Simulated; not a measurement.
The system is TaGa3.

```
CELL_PARAMETERS angstrom
-1.89500 1.89500 4.47000
1.89500 -1.89500 4.47000
1.89500 1.89500 -4.47000
ATOMIC_POSITIONS crystal
Ta 0.00000 0.00000 0.00000
Ga 0.25000 0.75000 0.50000
Ga 0.75000 0.25000 0.50000
Ga 0.50000 0.50000 0.00000
```

```yaml
Program: an electronic-structure code
Task: single point
Functional: PBE
Potentials_or_basis: built-in PAW
Cutoff: "420 eV (not typed: the program's choice for these potentials)"
k_mesh: 10 × 10 × 10
Occupations: fermi-dirac, width 0.05 eV
Spin: no spin polarisation
```

On this cell: pressure 0.3 GPa; largest force under 0.003 eV/Å; band gap on the k mesh none (metal or under the smearing width).

The same run follows on a disturbed copy (atoms moved at random, drawn with an rms of 0.05 Å):

```xyz
4
Lattice="-1.8950 1.8950 4.4700 1.8950 -1.8950 4.4700 1.8950 1.8950 -4.4700" Properties=species:S:1:pos:R:3 pbc="T T T"
Ta    0.0140    0.0000    0.0225
Ga    1.9119   -0.0172    2.2203
Ga   -0.0016    1.8729    2.2239
Ga   -0.0179    0.0464    4.5027
```

Q: What changes?

A: The energy (extrapolated to zero smearing) moves by +6.5 meV/atom; pressure 0.5 GPa; largest force 0.593 eV/Å; band gap on the k mesh none (metal or under the smearing width).

Forces on the atoms (eV/Å):
```
Ta  -0.290  0.366 -0.227
Ga  -0.093  0.035  0.225
Ga   0.080  0.070  0.199
Ga   0.302 -0.471 -0.196
```

Stress tensor (GPa, compression positive):
```
 2.59 -0.14  0.10
-0.14  2.55  0.05
 0.10  0.05 -3.50
```

Of two timed runs behind this (PBE single point; inputs of 4 atoms), the shorter took 10 s of wall time and the longer 50 s, on 2 threads of Intel Xeon at 2.7 GHz. Launch command: `dft run input.yaml --threads 2 --pin off --max-ram 5120MiB --backend cpu --events-out ev --progress --plain --runs-dir out`. The hosts were shared, and the program was a development build.
